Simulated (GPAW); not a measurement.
The system is ZnSnO3.

```
Sn Zn O
1.0
     2.67545    1.54467    4.74148
    -2.67545    1.54467    4.74148
     0.00000   -3.08934    4.74148
Sn Zn O
2 2 6
Direct
  0.50184 0.50184 0.50184
  0.00184 0.00184 0.00184
  0.78407 0.78407 0.78407
  0.28407 0.28407 0.28407
  0.39277 0.10711 0.71281
  0.71281 0.39277 0.10711
  0.10711 0.71281 0.39277
  0.21281 0.60711 0.89277
  0.60711 0.89277 0.21281
  0.89277 0.21281 0.60711
```

The cell comes from a database or a generator and needn't be the stable form of this composition.

Base run:

| Quantity | Value |
| --- | --- |
| Program | GPAW 26.7.0 |
| Functional | PBE |
| Potentials or basis | GPAW PAW data sets (gpaw-data 1.2.1) |
| Cutoff | 800 eV |
| Basis | pw |
| k mesh | 4 × 4 × 4 |
| Occupations | fermi-dirac, width 0.05 eV |
| Spin | no spin polarisation |

Its results: band gap on the k mesh 1.08 eV, direct; pressure -1.7 GPa; largest force 0.036 eV/Å.

After a change of settings the same cell gave: band gap on the k mesh 0.99 eV, direct; pressure -13.9 GPa; largest force 0.107 eV/Å. Which change was it?
A. functional from PBE to LDA; potentials or basis from GPAW PAW data sets (gpaw-data 1.2.1) to the program's PAW data sets (release 1.2.1) made for this functional
B. functional from PBE to PBEsol; potentials or basis from GPAW PAW data sets (gpaw-data 1.2.1) to PAW data sets generated in the run's folder for this functional
C. k mesh from 4 × 4 × 4 to 6 × 6 × 6

A.

Caveats: spin-orbit coupling is left out, which moves the levels of the heavy elements.

Wall-clock times with 10 atoms in the input: PBE single point, 11 min; PBEsol band structure, 23 min; LDA band structure, 23 min; PBE band structure, 24 min. They ran on one thread of Intel Xeon at 2.7 GHz. Each time covers all that its run computed. The hosts were shared, so the times are rough.
